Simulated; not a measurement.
Wanted: the native input for a run.

| Quantity | Value |
| --- | --- |
| Task | single point |
| Functional | PBE |
| Potentials or basis | built-in PAW |
| Cutoff | 420 eV (not typed: the program's choice for these potentials) |
| k mesh | 7 × 7 × 4 |
| Occupations | gaussian, width 0.014 eV |
| Spin | no spin polarisation |

BiClO:

```
CELL_PARAMETERS angstrom
3.88551 0.00000 0.00000
0.00000 3.88551 0.00000
0.00000 0.00000 7.34890
ATOMIC_POSITIONS crystal
Bi 0.00000 0.50000 0.67096
Bi 0.50000 0.00000 0.32904
Cl 0.50000 0.00000 0.85280
Cl 0.00000 0.50000 0.14720
O 0.50000 0.50000 0.50000
O 0.00000 0.00000 0.50000
```

These files were run (other wordings do the same):

input.yaml

```yaml
crystal:
  lattice:
    - [3.88551, 0.0, 0.0]
    - [0.0, 3.88551, 0.0]
    - [0.0, 0.0, 7.3489]
  atoms:
    - { symbol: Bi, position: [0.0, 0.5, 0.67096] }
    - { symbol: Bi, position: [0.5, 0.0, 0.32904] }
    - { symbol: Cl, position: [0.5, 0.0, 0.8528] }
    - { symbol: Cl, position: [0.0, 0.5, 0.1472] }
    - { symbol: O, position: [0.5, 0.5, 0.5] }
    - { symbol: O, position: [0.0, 0.0, 0.5] }
hamiltonian:
  xc: pbe
  pseudopotentials: { kind: paw }
kpoints:
  mp_grid: { grid: [7, 7, 4] }
scf:
  occupations: { method: gaussian, width: 0.014 }
output:
  forces: true
  stress: true
  eigenvalues: true
```

Potentials or basis: built-in PAW.

Command:

```bash
$ dft run input.yaml --threads 2 --pin off --max-ram 5632MiB --backend cpu --events-out ev --progress --plain --runs-dir out
```

Results of the run:

| Item | Value |
| --- | --- |
| Pressure | 4.2 GPa |
| Largest force | 0.337 eV/Å |
| Band gap on the k mesh | 2.64 eV, indirect (least direct gap 3.02 eV) |

Caveat: odd divisions of the mesh miss points on the zone boundary, where band edges often lie, so the gap on the mesh can be too wide; spin-orbit coupling is left out, which as a rule narrows the gap of such compounds by several tenths of an eV.

It took 2.8 s on 2 threads of Arm Neoverse V2, with other jobs on the host, peak memory 0.41 GiB.
